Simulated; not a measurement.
CdI2, 6 atoms in the cell. The structure is trigonal, space group R-3m (No. 166). Conventional cell: a = 4.296 Å, b = 4.296 Å, c = 43.800 Å, α = 90.00°, β = 90.00°, γ = 120.00°. Around I (site symmetry 3m) lie 3 Cd at 3.01 Å. I (site symmetry 3m) has 3 Cd at 3.01 Å as nearest neighbours. Cd (site symmetry -3m) is surrounded by 6 I at 3.01 Å. Cd (site symmetry -3m) has 6 I at 3.01 Å as nearest neighbours. The cell comes from a database or a generator and needn't be the stable form of this composition.

- Program: an electronic-structure code
- Task: single point
- Functional: PBE
- Potentials or basis: built-in PAW
- Cutoff: 420 eV (not typed: the program's choice for these potentials)
- k mesh: 7 × 7 × 7
- Occupations: fermi-dirac, width 0.05 eV
- Spin: no spin polarisation

Potentials or basis: built-in PAW.

Run with:

```console
$ dft run input.yaml --threads 2 --pin off --max-ram 5120MiB --backend cpu --events-out ev --progress --plain --runs-dir out
```

Hardware: 2 threads of Intel(R) Xeon(R) CPU @ 2.60GHz (Ice Lake) (shared host).

**Question.** How long does it take, and how much memory?

**Answer.** Wall time 18 s on 2 threads of Intel(R) Xeon(R) CPU @ 2.60GHz (Ice Lake) (shared host), peak memory 0.85 GiB. Counts: scf iterations 8, plane waves 4561, k points 44, bands 65.
